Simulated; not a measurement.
The same calculation of BaSrMgWO6, space group F-43m as a Python script and as an input file (unnamed code's Python interface).

`run_scf.py`:
```python
"""SCF run for BaSrMgWO6."""

from collections import Counter
import json

import dft as az
import numpy as np
import pandas as pd
from pymatgen.core import Structure
from scipy.ndimage import map_coordinates

cell = (
    az.Lattice.of((0.0, 4.068012, 4.068012), (4.068012, 0.0, 4.068012), (4.068012, 4.068012, 0.0))
    .atom("Ba", (0.25, 0.25, 0.25))
    .atom("Sr", (0.75, 0.75, 0.75))
    .atom("Mg", (0.5, 0.5, 0.5))
    .atom("W", (0.0, 0.0, 0.0))
    .atom("O", (0.240848, 0.759152, 0.240848))
    .atom("O", (0.240848, 0.240848, 0.759152))
    .atom("O", (0.759152, 0.240848, 0.240848))
    .atom("O", (0.759152, 0.240848, 0.759152))
    .atom("O", (0.759152, 0.759152, 0.240848))
    .atom("O", (0.240848, 0.759152, 0.759152))
)

# settings of the run
base = cell.calculation()
base = base.functional("pbe", dispersion="d3bjatm")
base = base.kpoints(mesh=(4, 4, 4))
base = base.occupations("fixed")
base = base.density().forces()
out = base.run(events_out="events.ndjson")
rep = out.report
with open("events.ndjson") as stream:
    kinds = Counter(json.loads(line)["event"] for line in stream)
print("events:", {kind: kinds[kind] for kind in ("scf_iter", "scf_done", "notice", "finished")})

n_atoms = len(rep["lattice"]["sites"])
print("F =", round(rep["free_energy_ev"], 4), "eV for", n_atoms, "atoms")
print("E(sigma -> 0) =", round(rep["energy_sigma0_ev"], 4), "eV, TS =", round(rep["entropy_ts_ev"], 5), "eV")
print("closed by", rep["closed_by"], "after", rep["n_iterations"], "iterations")

print(len(rep["kpoints_frac"]), "irreducible k-points (fractions, weight)")
for k, weight in list(zip(rep["kpoints_frac"], rep["kweights"]))[:8]:
    print("  {:8.4f} {:8.4f} {:8.4f}".format(*k), f"{weight:10.6f}")

keep = ["free_energy_ev", "energy_sigma0_ev", "fermi_energy_ev", "n_iterations", "converged", "magnetization_mub", "n_kpoints"]
with open("basrmgwo6.json", "w") as handle:
    json.dump({key: rep[key] for key in keep}, handle, indent=1)

final = Structure(out.lattice.cell_ang, [s.symbol for s in out.lattice.sites], [s.position_frac for s in out.lattice.sites])
# smooth valence density along the shortest bond of atom 0
rho = out.density()
total = sum(channel.density_e_per_ang3 for channel in rho.channels[:2])
grid_cell = np.asarray(rho.fft_grid_basis) @ out.lattice.cell_ang
partner = min(final.get_neighbors(final[0], 5.0), key=lambda n: n.nn_distance)
line = np.linspace(final[0].coords, partner.coords, 11)
points = (line @ np.linalg.inv(grid_cell)) * rho.dims
values = map_coordinates(total, points.T, order=3, mode="grid-wrap")
print(f"from {final[0].specie} to {partner.specie}, {partner.nn_distance:.3f} A")
for t, value in zip(np.linspace(0, partner.nn_distance, 11), values):
    print(f"{t:7.3f} A  {value:9.4f} e/A^3")

# forces in eV per angstrom
table = pd.DataFrame(rep["forces_ev_ang"], columns=["fx", "fy", "fz"])
table.insert(0, "atom", [site["symbol"] for site in rep["lattice"]["sites"]])
print(table.round(4).to_string())

distances = np.array([n.nn_distance for shell in final.get_all_neighbors(6.0) for n in shell])
values, counts = np.unique(distances.round(2), return_counts=True)
print("distance (A)  neighbours per atom")
for value, count in list(zip(values, counts))[:14]:
    print(f"{value:10.2f} {count / len(final):10.2f}")
```

```console
$ python run_scf.py
DeckWarning: basis.ecutwfc = 420 eV, auto-derived from the records' recommended cutoffs: set by Ba (normal level)
events: {'scf_iter': 7, 'scf_done': 1, 'notice': 3, 'finished': 1}
F = -25221.6614 eV for 10 atoms
E(sigma -> 0) = -25221.6614 eV, TS = 0.0 eV
closed by deck_thresholds after 7 iterations
8 irreducible k-points (fractions, weight)
    0.0000   0.0000   0.0000   0.015625
    0.0000   0.0000   0.2500   0.125000
    0.0000   0.0000  -0.5000   0.062500
    0.0000   0.2500   0.2500   0.093750
    0.0000   0.2500  -0.5000   0.375000
    0.0000   0.2500  -0.2500   0.187500
    0.0000  -0.5000  -0.5000   0.046875
    0.2500  -0.5000  -0.2500   0.093750
from Ba to O, 2.877 A
  0.000 A     0.1851 e/A^3
  0.288 A     0.5847 e/A^3
  0.575 A     1.3519 e/A^3
  0.863 A     1.1291 e/A^3
  1.151 A     0.4536 e/A^3
  1.439 A     0.1748 e/A^3
  1.726 A     0.1970 e/A^3
  2.014 A     0.5593 e/A^3
  2.302 A     2.1376 e/A^3
  2.590 A     5.9493 e/A^3
  2.877 A     7.6630 e/A^3
  atom      fx      fy      fz
0   Ba -0.0000 -0.0000  0.0000
1   Sr  0.0000 -0.0000 -0.0000
2   Mg  0.0000 -0.0000  0.0000
3    W  0.0000 -0.0000  0.0000
4    O  0.0000 -0.5767 -0.0000
5    O  0.0000 -0.0000 -0.5767
6    O -0.5767 -0.0000 -0.0000
7    O -0.0000  0.5767  0.0000
8    O -0.0000  0.0000  0.5767
9    O  0.5767  0.0000  0.0000
distance (A)  neighbours per atom
      1.96       1.20
      2.11       1.20
      2.77       2.40
      2.88       4.80
      2.98       2.40
      3.52       3.20
      3.92       0.60
      4.07       4.80
      4.22       0.60
      4.52       4.80
      4.58       4.80
      4.92       4.80
      4.98       9.60
      5.04       4.80
```
(Warnings from the package without file and line.)

`input.yaml`:
```yaml
crystal:
  lattice:
    - [0.0, 4.068012, 4.068012]
    - [4.068012, 0.0, 4.068012]
    - [4.068012, 4.068012, 0.0]
  atoms:
    - { symbol: Ba, position: [0.25, 0.25, 0.25] }
    - { symbol: Sr, position: [0.75, 0.75, 0.75] }
    - { symbol: Mg, position: [0.5, 0.5, 0.5] }
    - { symbol: W, position: [0.0, 0.0, 0.0] }
    - { symbol: O, position: [0.240848, 0.759152, 0.240848] }
    - { symbol: O, position: [0.240848, 0.240848, 0.759152] }
    - { symbol: O, position: [0.759152, 0.240848, 0.240848] }
    - { symbol: O, position: [0.759152, 0.240848, 0.759152] }
    - { symbol: O, position: [0.759152, 0.759152, 0.240848] }
    - { symbol: O, position: [0.240848, 0.759152, 0.759152] }
kpoints:
  mp_grid: { grid: [4, 4, 4] }
hamiltonian:
  xc: pbe
  dispersion: d3bjatm
scf:
  occupations: { method: fixed }
output:
  write_density: true
  forces: true
```

On the command line:
```console
$ dft run input.yaml --threads 1 --pin off --max-ram 3072MiB --backend cpu --events-out ev --progress --plain --runs-dir out
Engine: dft, x86_64-unknown-linux-gnu
Pseudopotentials: kind: paw
Pseudopotential: Ba, paw, valence charge 10, recommended cutoff 420 eV (normal), Ba.paw
Pseudopotential: Sr, paw, valence charge 10, recommended cutoff 420 eV (normal), Sr.paw
Pseudopotential: Mg, paw, valence charge 10, recommended cutoff 420 eV (normal), Mg.paw
Pseudopotential: W, paw, valence charge 14, recommended cutoff 420 eV (normal), W.paw
Pseudopotential: O, paw, valence charge 6, recommended cutoff 420 eV (normal), O.paw
Functional definition: PBE
  parameter kappa = 0.804
  parameter beta = 0.06672455060314922
  exchange = pbe_x(kappa = kappa, mu = beta*pi^2/3)
  correlation = pbe_c(beta = beta)
Crystal: 10 atoms, lattice volume = 134.641 Å³
Basis set: ecut = 420 eV, 2685 PW (Γ), exchange–correlation on 80×80×80 points (8 copies of the dense FFT grid, shifted against one another)
Bands: 50, of which v1, the nominal top of the filled ones, is band 40 counted from 1 (39 counted from 0)
Symmetry: 24 space group operations
Space group: F-43m (ITA 216), of the structure as read, at distance tolerance 5.1e-5 Å
k-points: 8 of 64 (time reversal used)
Non-local potential: Ba, projectors of the file, l = 0: 3, l = 1: 2, l = 2: 2, l = 3: 2
Non-local potential: Sr, projectors of the file, l = 0: 3, l = 1: 2, l = 2: 2
Non-local potential: Mg, projectors of the file, l = 0: 3, l = 1: 2, l = 2: 1
Non-local potential: W, projectors of the file, l = 0: 3, l = 1: 2, l = 2: 2, l = 3: 1
Non-local potential: O, projectors of the file, l = 0: 2, l = 1: 2, l = 2: 1
PAW form: soft (Blöchl's): semilocal exchange-correlation on the pseudo side does not see the compensation charge
PAW one-centre angular grid: Ba, 194 points (default); XC on 64 Gauss nodes
PAW one-centre angular grid: Sr, 110 points (default); XC on 64 Gauss nodes
PAW one-centre angular grid: Mg, 110 points (default); XC on 64 Gauss nodes
PAW one-centre angular grid: W, 590 points (default); XC on 64 Gauss nodes
PAW one-centre angular grid: O, 110 points (default); XC on 64 Gauss nodes
Initial density: superposition of atomic densities (neutral atoms: chi_scale 0, normalization atom), corrected by the library's trained network
Initial wavefunctions: pseudopotential atomic-orbital guess
Functional: x = pbe(κ = 0.804, μ = 0.2195149727645171), c = pbe(β = 0.06672455060314922)
SCF iter   1: F=—  HF=-25221.656763 eV  |F-HF|=—  |Δ(HF+E_count)|=         —  Δρ=1.20e-3  dr2=6.75e-4  ethr=1.77e-3  ⟨swp⟩=5.2  Hψ=1473  notcnv=0  defer=56
preconditioner: auto → Resta (q_TF=auto, 2.502 Å⁻¹)  ε∞=4.3  [insulator: Δε(μ)=2.748 eV  Ē_g=13.819 eV  n_scr=26 (ndim 8)  ℏωp=25.2 eV  f_vac=0.001  ε∞_Penn≈4.3]
SCF iter   2: F=—  HF=-25221.661176 eV  |F-HF|=—  |Δ(HF+E_count)|=   4.41e-3  Δρ=5.71e-4  dr2=4.85e-4  ethr=8.44e-7  ⟨swp⟩=3.0  Hψ=1091  notcnv=0  defer=61
SCF iter   3: F=—  HF=-25221.661350 eV  |F-HF|=—  |Δ(HF+E_count)|=   1.75e-4  Δρ=2.74e-4  dr2=9.22e-5  ethr=6.06e-7  ⟨swp⟩=2.0  Hψ=516  notcnv=0  defer=49
automatic band count: iteration 3 solves 49 bands in place of 50: the levels show a gap, and the empty bands left out lie too high to hold charge; the band table lists the bands solved (type scf.n_extra_bands for more)
SCF iter   4: F=—  HF=-25221.661439 eV  |F-HF|=—  |Δ(HF+E_count)|=   8.87e-5  Δρ=1.49e-4  dr2=4.23e-5  ethr=1.15e-7  ⟨swp⟩=2.4  Hψ=659  notcnv=0  defer=47
SCF iter   5: F=—  HF=-25221.661433 eV  |F-HF|=—  |Δ(HF+E_count)|=   5.85e-6  Δρ=6.37e-5  dr2=7.71e-6  ethr=5.29e-8  ⟨swp⟩=2.0  Hψ=574  notcnv=0  defer=47
SCF iter   6: F=—  HF=-25221.661432 eV  |F-HF|=—  |Δ(HF+E_count)|=   1.23e-6  Δρ=2.32e-5  dr2=1.28e-6  ethr=9.64e-9  ⟨swp⟩=2.1  Hψ=552  notcnv=0  defer=47
SCF iter   7: F=-25221.661431 eV  HF=-25221.661431 eV  |F-HF|=3.36e-8  |Δ(HF+E_count)|=   4.07e-7  Δρ=4.62e-6  dr2=4.86e-8  ethr=1.25e-10  ⟨swp⟩=4.0  Hψ=1875  notcnv=0
SCF 1 converged in 7 iterations: F = -25221.661431 eV  dr2 = 4.86e-8
  greatest PAW one-centre occupation: 1.000 electrons in one spin orbital (limit 2), on the Mg atom at site 2 (counted from 0), in its partial waves of l = 0
SCF converged after 7 iterations
Free energy (F): -25221.661431 eV
Harris-Foulkes:  -25221.661431 eV  (|F-HF|=3.36e-8)
Internal energy: -25221.661431 eV  (E = F + TS)
E sigma→0 (E₀):  -25221.661431 eV
Fermi energy:    9.101742 eV
--- Per-component energies (eV) ---
  E_band       = -578.939643
  E_kinetic    = 1989.105570
  E_local      = -5395.700636  (includes V_loc(G=0)·N_el)
  E_nonlocal   = 637.383221
  E_hartree    = 1886.830573
  E_xc         = -1083.787846
  E_vxc        = -1143.529463  (∫ρ·V_xc dr)
  E_paw        = -17720.975343  (= ΣΔE_a)
  E_vpaw       = -439.882860  (= ΣTr[D̂ρ^β])
  E_aug_tail   = 0.014465  (compensation charges beyond the density's cutoff)
  E_ewald      = -5532.389112
  E_disp       = -2.142325  (pairwise vdW)
  E_smearing   = -0.000000  (= −TS)
  E_closure    = 0.000000  (closes the sum)
  Σ components = -25221.661431   (vs F -25221.661431, Δ=0.00e0)
--- Forces (eV/Å), atoms counted from 1 ---
  atom   1  Ba    -0.00000000    -0.00000000     0.00000000
  atom   2  Sr     0.00000000    -0.00000000    -0.00000000
  atom   3  Mg     0.00000000    -0.00000000     0.00000000
  atom   4  W      0.00000000    -0.00000000     0.00000000
  atom   5  O      0.00000000    -0.57674560    -0.00000000
  atom   6  O      0.00000000    -0.00000000    -0.57674560
  atom   7  O     -0.57674560    -0.00000000    -0.00000000
  atom   8  O     -0.00000000     0.57674560     0.00000000
  atom   9  O     -0.00000000     0.00000000     0.57674560
  atom  10  O      0.57674560     0.00000000     0.00000000
  max |Σ_I F_I| component: 3.35e-16 eV/Å
```

Reading the output:
- Absolute energies stand on the zero of these potentials, so only differences at equal settings mean something.
- The run is spin-unpolarised.
- Spin-orbit coupling, which matters for elements this heavy, is left out.
- Densities and potentials on the grid are those of the valence electrons, and inside the cores they hang on the potentials used.
- This cell is a computed structure, which may not be the phase found in nature.
- Hardware and time: 3 s on 1 thread of Intel(R) Xeon(R) 6975P-C (Granite Rapids), on a shared host, peak memory 0.55 GiB.

(Lines on the test bed's own set-up are left out of the output.)
